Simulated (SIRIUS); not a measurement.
CuO (Tenorite) under changes of volume

One of the cells (10.163 Å³/atom); the others are scaled copies at fixed shape and fractional positions:

```
CELL_PARAMETERS angstrom
2.34465 -1.71340 0.00000
2.34465 1.71340 0.00000
-0.86055 0.00000 5.05944
ATOMIC_POSITIONS crystal
Cu 0.49680 0.00320 0.50000
Cu 0.00320 0.49680 0.00000
O 0.40560 0.57140 0.75370
O 0.57140 0.40560 0.25370
```

| Property | Result |
| --- | --- |
| Program | SIRIUS 7.12.0 |
| Functional | PBEsol |
| Potentials or basis | PseudoDojo 0.4.1 PBEsol standard (scalar relativistic) |
| Cutoff | 1254 eV |
| Density cutoff | 5016 eV |
| k mesh | 10 × 10 × 5 |
| Occupations | fermi-dirac, width 0.05 eV |
| Spin | no spin polarisation |

```csv
volume (Å³/atom),energy over the lowest point (meV/atom),pressure (GPa),largest force (eV/Å)
9.553,12.39,9.4,0.917
9.756,3.44,4.8,0.845
9.959,0.00,0.7,0.780
10.163,?,?,?
10.366,7.33,-6.2,0.758
10.569,17.09,-9.1,0.757
10.772,30.31,-11.7,0.761
```

Q: What does the run at 10.163 Å³/atom give?

A: Energy over the lowest point 1.48 meV/atom; pressure -3.0 GPa; largest force 0.765 eV/Å.

Worked out: A Birch-Murnaghan fit of order 3 (a polynomial in V^(-2/3)) to the other rows has its minimum at 10.00 Å³/atom with B0 = V·E''(V) = 186 GPa and B' = 4.7 at fixed shape and positions, which overstates the stiffness. It gives 1.48 meV/atom at 10.163 Å³/atom, against the run's 1.48, and -dE/dV = -3.0 GPa, against -3.0.

Energies are extrapolated to zero smearing.

Caveats: the run has no spin polarisation.

Cost: 7 timed runs behind this (PBEsol single point; inputs of 4 atoms) took 2.4 to 2.7 min of wall time each (median 2.5 min), on 4 threads of Intel Xeon Platinum 8259CL (Skylake/Cascade Lake). The hosts were shared, so the times are rough.
